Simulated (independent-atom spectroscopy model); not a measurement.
**LiAs: X-ray fluorescence**

Material: LiAs, density 3.773 g/cm³ (from a cell in the Crystallography Open Database). Calculated with the Sherman equation for a thick sample under monochromatic light: primary fluorescence only, ideal detector. Only a fixed set of main lines is modelled (Kα, Kβ; from Sc Lℓ, Lη, Lα, Lβ1-4,6,15, Lγ1-3; from Gd Mα and Mβ, which are rough), and Siegbahn partners within 80 eV are merged at their weighted mean. Lines under 1 keV or 0.3 % are left out.

Conditions: 17.479 keV photons, incidence 45°, take-off 45° from the surface.

```tsv
energy (keV)	assignment	relative intensity	depth (μm)
10.532	As Kα1,2	100.0	20
11.724	As Kβ1,3	16.1	22
11.864	As Kβ2	0.60	22
```

The depth is the 1/e sampling depth of each line in this geometry.

No peak is listed for Li: its lines are not excited, lie outside the range or fall under the cut.
